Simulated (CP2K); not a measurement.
The system is TiNb.

```xyz
2
Lattice="2.8401 0.0000 0.0000 -0.9438 2.6787 0.0000 0.0000 0.0000 4.6459" Properties=species:S:1:pos:R:3 pbc="T T T"
Nb    0.0000    0.0000    0.0000
Ti    0.9482    1.3394    2.3230
```

The cell comes from a database or a generator and needn't be the stable form of this composition.

```yaml
Program: CP2K 2026.2
Task: relaxation of cell and atoms
Functional: LDA
Potentials_or_basis: GTH_POTENTIALS Nb GTH-PADE-q13, Ti GTH-PADE-q12; TZVP-MOLOPT-PBE-GTH basis
Density_cutoff: 6123 eV
k_mesh: 8 × 8 × 5
Occupations: fermi-dirac, width 0.1 eV
Spin: no spin polarisation
```

At the start: pressure -9.5 GPa; volume 17.67 Å³/atom.

Problem. Where does the relaxation end?

Solution. Over 9 steps the energy falls by 36.2 meV/atom and the volume is 16.52 Å³/atom (-6.5 %); space group Cmmm (No. 65, to 0.05 Å).

Step by step:
```csv
step,energy change (eV),largest force (eV/Å),volume (Å³)
1,0.0000,0.0000,35.35
2,-0.0132,0.0000,35.11
3,-0.0666,0.0000,32.99
4,-0.0673,0.0000,33.20
5,-0.0674,0.0000,33.20
6,-0.0724,0.0000,33.04
7,-0.0724,0.0000,33.05
8,-0.0725,0.0000,33.05
9,-0.0725,0.0000,33.05
```

Final structure:
```yaml
crystal:
  lattice:
    - [2.78836, 0.00000, 0.00000]
    - [-0.92306, 2.63142, 0.00000]
    - [0.00000, 0.00000, 4.50422]
  atoms:
    - { symbol: Nb, position: [0.00000, 0.00000, 0.00000] }
    - { symbol: Ti, position: [0.50000, 0.50000, 0.50000] }
```

Caveat: the basis of atomic orbitals isn't converged, which shifts pressures, moduli and gaps.

The LDA cell relaxation behind this (2 atoms in its input) took 9.2 min on one thread of Arm Neoverse V1. The command was `OMP_NUM_THREADS=1 cp2k.psmp -i tinb_vcrelax.inp -o tinb_vcrelax.out`. The host was shared with other jobs, which can slow a run.
